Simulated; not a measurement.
## Two runs on LiGa

The cell is COD entry 1540165, as deposited and not checked against the literature; nothing was relaxed.

First run: DFT, PBE, PAW with the program's default frozen-core files, scalar-relativistic.

Command: `dft run input.yaml --threads 1 --pin off --max-ram 4096MiB --backend cpu --events-out ev --progress --plain --runs-dir out` The run took 41 s on 1 thread of Arm Neoverse V1 (shared host), peak memory 0.39 GiB.

```yaml
crystal:
  lattice:
    - [0.0, 3.0845, 3.0845]
    - [3.0845, 0.0, 3.0845]
    - [3.0845, 3.0845, 0.0]
  atoms:
    - { symbol: Li, position: [0.0, 0.0, 0.0] }
    - { symbol: Li, position: [0.25, 0.25, 0.25] }
    - { symbol: Ga, position: [0.5, 0.5, 0.5] }
    - { symbol: Ga, position: [0.75, 0.75, 0.75] }
kpoints:
  mp_grid: { grid: [12, 12, 12] }
  band_path:
    path:
      - [0.0, 0.0, 0.0]
      - [0.5, 0.0, 0.5]
      - [0.625, 0.25, 0.625]
      - [0.375, 0.375, 0.75]
      - [0.0, 0.0, 0.0]
      - [0.5, 0.5, 0.5]
      - [0.5, 0.25, 0.75]
      - [0.5, 0.0, 0.5]
    npoints: 14
scf:
  occupations: { method: fermi_dirac, width: 0.05 }
hamiltonian:
  xc: pbe
  pseudopotentials: { kind: paw }
output:
  forces: true
  stress: true
  eigenvalues: true
  efg: { contact_densities: true }
  populations: true
  bader: true
  dos: { projected: true, de: 0.2, e_range: [-14, 8] }
  write_density: true
  write_potential: true
  elf: true
  volumetric_format: npy
```

Result: converged; pressure 1.91 GPa; no gap on the k mesh; 7 SCF iterations.

The input is then changed:

```diff
@@ -26,5 +26,5 @@
 hamiltonian:
   xc: pbe
-  pseudopotentials: { kind: paw }
+  pseudopotentials: { kind: paw_fr }
 output:
   forces: true
@@ -33,9 +33,6 @@
   efg: { contact_densities: true }
   populations: true
-  bader: true
-  dos: { projected: true, de: 0.2, e_range: [-14, 8] }
-  write_density: true
-  write_potential: true
-  elf: true
-  volumetric_format: npy
+magnetization:
+  noncollinear: true
+  spin_orbit: true
```

(1) What does the second run give?

Answers

(1) It converged; pressure 1.89 GPa; no gap on the k mesh; 8 SCF iterations.
